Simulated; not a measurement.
## MoSeS: the effect of Hubbard term

Crystal: MoSeS, a slab with vacuum.

```xyz
6
Lattice="3.2498 0.0000 0.0000 -1.6249 2.8144 0.0000 0.0000 0.0000 22.1820" Properties=species:S:1:pos:R:3 pbc="T T T"
Mo    1.6249    0.9381    9.9881
Mo    0.0000    1.8763    3.3626
Se    0.0000    1.8763    8.3087
Se    0.0000    1.8763   11.6663
S     1.6249    0.9381    4.8952
S     1.6249    0.9381    1.8310
```

Alike in all runs:

```yaml
Program: an electronic-structure code
Task: band structure
Functional: PBEsol
Potentials_or_basis: built-in PAW
Cutoff: 420 eV
Density_cutoff: 1680 eV
k_mesh: 9 × 9 × 2
Occupations: fermi-dirac, width 0.05 eV
Spin: no spin polarisation
Path: "[[\"G\", \"M\", \"K\", \"G\", \"A\", \"L\", \"H\", \"A\"], [\"L\", \"M\"], [\"K\", \"H\"]]"
Points_for_each_segment_of_the_path: 14
Hubbard_projectors: ortho-atomic (the default)
Double_counting: fll (the default)
```

Q: One run gave: gap on the mesh 0.19 eV; largest force 0.21 eV/Å. Which Hubbard term did it use?
A. none
B. Mo d U = 2 eV
C. Mo d U = 6 eV
D. Mo d U = 4 eV
E. Mo d U = 5 eV

A: C.

| Hubbard term | gap on the mesh (eV) | largest force (eV/Å) |
| --- | --- | --- |
| none | 0.70 | 0.17 |
| Mo d U = 1 eV | 0.66 | 0.18 |
| Mo d U = 2 eV | 0.61 | 0.18 |
| Mo d U = 3 eV | 0.54 | 0.18 |
| Mo d U = 4 eV | 0.45 | 0.19 |
| Mo d U = 5 eV | 0.33 | 0.20 |
| Mo d U = 6 eV | 0.19 | 0.21 |
| Mo d U = 8 eV | 0.05 | 0.28 |

Caveats: the PAW data sets come from PBE, with cores solved anew for the run's functional, which leaves a small shift of forces and pressure.

A k mesh can miss the band edges.

A gap of «none» marks a metal or a gap under the smearing width.

Not every run made on this cell is shown here.

Wall time of the runs with 6 atoms in the input: PBEsol+U band structure (7 runs), 53 to 97 s each; PBEsol band structure, 94 s. They ran on 2 threads of Arm Neoverse V2. Launch command: `dft run input.yaml --threads 2 --pin off --max-ram 5632MiB --backend cpu --events-out ev --progress --plain --runs-dir out`. Each time covers all that its run computed. The hosts were shared with other jobs. The program was a development build.
